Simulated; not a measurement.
Space group I-42d (No. 122). a = 5.507 Å, b = 5.507 Å, c = 10.190 Å, α = 90.00°, β = 90.00°, γ = 90.00°
| atom | site | symmetry | x | y | z |
| --- | --- | --- | --- | --- | --- |
| Zn | 4a | -4.. | 0.0000 | 0.0000 | 0.0000 |
| Cl | 8d | .2. | 0.2341 | 0.2500 | 0.1250 |

Equation of state of this ZnCl$_{2}$ structure (not necessarily the ground state), with shape and atoms relaxed at each volume where symmetry leaves them free. These are results of DFT r2SCAN, scalar-relativistic, plane waves, PAW, not measurements.

Cutoff 500 eV; k points 6×6×6 on the computed 6-atom cell (Γ-centred); Gaussian smearing, width 0.02 eV; no spin polarisation.

| V (Å³/atom) | E − E(largest V) (meV/atom) | P (GPa) | gap on mesh (eV) |
| --- | --- | --- | --- |
| 24.207 | 1.35 | 0.69 | 4.68 |
| 24.980 | -1.05 | 0.37 | 4.71 |
| 25.752 | -1.88 | 0.01 | 4.73 |
| 26.525 | -1.27 | -0.25 | 4.75 |
| 27.297 | 0.00 | -0.38 | 4.78 |

Fit a third-order Birch–Murnaghan equation to E(V).

V0 = 25.78 Å³/atom, B0 = 8 GPa, B0' = 11.1. B0' is unusual or poorly fixed by this range.

Wall-clock times with 6 atoms in the input, where recorded: r2SCAN fixed-volume relaxation (4 runs), 2.2 to 4.3 min each; r2SCAN cell relaxation, 3.5 min. They ran on one thread (processor not recorded). Each time covers all that its run computed. The program was a development build.
